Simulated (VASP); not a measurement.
# EuZnGe: single point with PBE

EuZnGe:

```
CELL_PARAMETERS angstrom
4.28011 0.00000 0.00000
-2.14005 3.70668 0.00000
0.00000 0.00000 8.66232
ATOMIC_POSITIONS crystal
Eu 0.00000 0.00000 0.00000
Eu 0.00000 0.00000 0.50000
Ge 0.33333 0.66667 0.75000
Ge 0.66667 0.33333 0.25000
Zn 0.33333 0.66667 0.25000
Zn 0.66667 0.33333 0.75000
```

The cell is a database's computed one.

| Item | Value |
| --- | --- |
| Program | VASP 6.6.1 |
| Task | single point |
| Functional | PBE |
| Potentials or basis | VASP PAW PBE potentials, release 64 (Eu, Ge_d, Zn) |
| Cutoff | 520 eV |
| k mesh | 7 × 7 × 3 |
| Occupations | gaussian, width 0.011 eV |
| Spin | collinear spin, ferromagnetic start |
| Starting moments | [7.0, 7.0, 0.0, 0.0, 0.0, 0.0] μB |

```
Pressure                                              : 0.4 GPa
Band gap on the k mesh                                : none (metal or under the smearing width)
Net moment                                            : 14.08 μB per cell
Site moments                                          : Eu +6.55; Ge -0.06; Zn +0.02 μB
Valence electrons inside the program's atomic spheres : Eu 14.71; Ge 12.39; Zn 10.85
```

Stress tensor (GPa, compression positive):
```
 1.02  0.00  0.00
 0.00  1.02  0.00
 0.00  0.00 -0.82
```

Levels at points of the mesh, in eV from the Fermi level:
Spin up:
```
           k point  band 46  band 47  band 48  band 49  band 50  band 51  band 52  band 53  band 54  band 55
(0.00, 0.00, 0.00)    -0.18    -0.18    -0.01     0.30     1.06     1.06     1.31     1.36     1.39     1.39
```
Spin down:
```csv
k point,band 32,band 33,band 34,band 35,band 36,band 37,band 38,band 39,band 40,band 41
"(0.00, 0.00, 0.00)",-0.40,-0.40,-0.33,0.50,0.50,0.72,1.07,1.52,1.97,1.97
```

Run time: 3.7 min on 1 thread of Intel(R) Xeon(R) 6975P-C (Granite Rapids) (shared host), peak memory 0.42 GiB.

Caveat: spin-orbit coupling is left out, which moves the levels of the heavy elements; without U or exact exchange the f levels are misplaced, which can close gaps and shift moments and volumes. The state reached can hang on the start; a lower one may exist.
